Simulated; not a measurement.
**NaInO2: how the plane-wave cutoff moves the results**

Computed with DFT PBE, scalar-relativistic, plane waves, PAW.

```
Na In O
1.0
     1.62288    0.93697    5.42613
    -1.62288    0.93697    5.42613
     0.00000   -1.87394    5.42613
Na In O
1 1 2
Direct
  0.50000 0.50000 0.50000
  0.00000 0.00000 0.00000
  0.73845 0.73845 0.73845
  0.26155 0.26155 0.26155
```

| Quantity | Value |
| --- | --- |
| Γ-centred k-mesh | 12×12×12 |
| occupation rule | Gaussian smearing, 0.02 eV |
| spin treatment | unpolarised |
| valence charge of the PAW sets | Na 9, In 13, O 6 |

The atoms are held and the plane-wave cutoff is swept. Energies are extrapolated to zero smearing and count from the reference run, 600 eV. The cell isn't necessarily relaxed at this level. Pressure is positive in compression and holds a correction for the finite cutoff (Pulay stress).

Question: Tried: 200, 250, 300, 350, 420, 500, 600 eV. From which plane-wave cutoff on does the energy per atom stay within 100, 10 and 1 meV of the reference?

Answer: 350 for 100 meV, 420 for 10 meV, 500 for 1 meV. The reference itself isn't shown to be converged. At 420 eV, where the energy is within 10 meV, force components already agree to within 0.003 eV/Å, where the largest force is 0.204 eV/Å.

```csv
cutoff (eV),ΔE (meV/atom),P (GPa),largest change of a force component (eV/Å),gap on mesh (eV),plane waves at Γ
200,5753,4.76,0.740,1.617,325
250,1231,3.84,0.435,1.962,463
300,254,4.50,0.013,2.105,585
350,50.1,4.82,0.003,2.113,707
420,4.11,4.94,0.003,2.120,985
500,0.40,4.91,0.000,2.120,1249
600,0.00,4.91,0.000,2.120,1677
```

7 further runs of this set didn't finish or converge.

Time and hardware: 7 timed runs behind this (PBE single point; inputs of 4 atoms) took 4 to 15 s of wall time each (median 6.6 s), on 2 threads (processor not recorded). The program was a development build.
